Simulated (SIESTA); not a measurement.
TePd:

```
CELL_PARAMETERS angstrom
4.15210 0.00000 0.00000
-2.07605 3.59582 0.00000
0.00000 0.00000 5.67190
ATOMIC_POSITIONS crystal
Te 0.66667 0.33333 0.75000
Te 0.33333 0.66667 0.25000
Pd 0.00000 0.00000 0.50000
Pd 0.00000 0.00000 0.00000
```

Base run:

```yaml
Program: SIESTA 5.4.2
Functional: BLYP
Potentials_or_basis: PseudoDojo 0.4 standard (PBE files)
Basis: DZP (energy shift 0.003 Ry; two zetas on semicore shells)
Grid_cutoff: 800 Ry
Energy_shift: 0.003 Ry
k_mesh: 7 × 7 × 5
Occupations: fermi-dirac, width 0.05 eV
Spin: no spin polarisation
```

Its results: band gap on the k mesh none (metal or under the smearing width); pressure 14.5 GPa.

Task: The run is repeated on the same cell with these changes: functional from BLYP to PBEsol; potentials or basis from PseudoDojo 0.4 standard (PBE files) to PseudoDojo 0.4 standard (PBEsol files). What comes out?

Result: Band gap on the k mesh none (metal or under the smearing width); pressure 1.7 GPa.

Caveats: the basis of atomic orbitals isn't converged, which shifts pressures, moduli and gaps; the potentials were made for another functional, which shifts forces and pressure (some runs).

Not every run made on this cell is shown here.

Wall times with 4 atoms in the input: PBEsol band structure, 95 s on one thread of Arm Neoverse V1; BLYP band structure, 3.7 min on one thread of Intel Xeon at 2.5 GHz (Skylake/Cascade Lake). Launch command: `siesta < TePd.fdf > TePd.out 2>&1`. The times give a sense of scale, and aren't a controlled comparison. The hosts were shared, so the times are rough.
